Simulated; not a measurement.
## Relaxing GdB6 in the CaB6-type structure

**What was measured.** A cell as deposited of cubic GdB6 (space group Pm-3m), temperature not stated, from the Crystallography Open Database (1952), has a = 4.112 Å and 9.93 Å³/atom.

Computed with an electronic-structure code (plane waves, PAW, 420 eV cutoff): PBE+U (U_eff = 6 eV on Gd 4f), scalar-relativistic, collinear spin, Γ-centred 6×6×6 mesh, 0.05 eV Gaussian smearing. The datasets are the program's generated set soft_2.

The start was a prototype's sites filled with these elements; the Crystallography Open Database holds the compound in this structure.

Starting cell, 1 % over the database's volume:

```xyz
7
Lattice="4.1257 0.0000 0.0000 0.0000 4.1257 0.0000 0.0000 0.0000 4.1257" Properties=species:S:1:pos:R:3 pbc="T T T"
Gd    0.0000    0.0000    0.0000
B     0.8734    2.0628    2.0628
B     3.2523    2.0628    2.0628
B     2.0628    2.0628    0.8734
B     2.0628    2.0628    3.2523
B     2.0628    0.8734    2.0628
B     2.0628    3.2523    2.0628
```

Moments typed, the run going on from the state of an earlier one (μB, in the order of the atoms): 7.0, 0.0, 0.0, 0.0, 0.0, 0.0, 0.0.

The first steps of the search for zero pressure:

```csv
run,level,k-mesh,kind,V (Å³/atom),P (GPa),gap on the mesh (eV),largest moment (μB)
1,PBE+U,6×6×6,fixed cell,10.03,3.1,metal,7.06
2,PBE+U,6×6×6,atoms relaxed,10.03,-1.9,metal,7.05
```

Q: At which volume does PBE+U reach zero pressure?

A: 9.92 Å³/atom, about 1.1 % under the start.

The steps that followed:

```csv
run,level,k-mesh,kind,V (Å³/atom),P (GPa),E − E(final) (meV/atom),gap on the mesh (eV),largest moment (μB)
3,PBE+U,6×6×6,atoms relaxed,9.90,0.3,–,metal,7.05
4,PBE+U,6×6×6,atoms relaxed,9.90,0.3,0.0,metal,7.05
5,PBE+U,6×6×6,atoms relaxed,9.94,-0.4,0.0,metal,7.05
6,PBE+U,6×6×6,atoms relaxed,9.92,0.0,0.0,metal,7.05
```

The cell is relaxed to zero pressure at this level.

The final structure (symmetry read at 0.01 Å). Symmetry: Pm-3m, No. 221, cubic system. The conventional cell has a = 4.110 Å, b = 4.110 Å, c = 4.110 Å, α = 90.00°, β = 90.00°, γ = 90.00°. Gd (site symmetry m-3m) is surrounded by 24 B at 3.02 Å. B (site symmetry 4mm) is surrounded by 5 B at 1.64 to 1.75 Å. (Shells end 15 % past the nearest neighbour.)

```csv
atom,site,symmetry,x,y,z
Gd,1a,m-3m,0.0000,0.0000,0.0000
B,6f,4m.m,0.1991,0.5000,0.5000
```

- Of 4 converged starts of the open shells, 4 reached the lowest state found.
- Among 3 magnetic starts the lowest energy, to 0.5 meV/atom, came from: ferromagnetic; small parallel starting moments. The next state (no spin polarisation) lies 1708.1 meV/atom higher.
- At the final geometry the gap, band path included, is zero (metallic) and the site spin moments are Gd 7.05 μB.
- The equation of state gives B0 = 172 GPa and B0′ = 3.6.
- The runs in the table took roughly 1.6 core-minutes.

**Against experiment.** PBE+U gives 4.110 Å and 9.92 Å³/atom, −0.1 % in volume (−0.0 % in length) from the database's cell. Agreement this close is partly luck: the calculation is for a static lattice, the crystal has zero-point motion and thermal expansion, roughly 0.7 to 1.8 % in volume at 300 K (room temperature assumed) by Grüneisen's rule, γ·3k_BT/(B0·V0) with γ of 1 to 2.5.

No spin–orbit coupling, a notable omission for heavy elements. The run wasn't fully tested for a lower electronic state. Site moments are of spin, integrated over atomic spheres. Only parallel moments were tried, so the real magnetic order may be another.
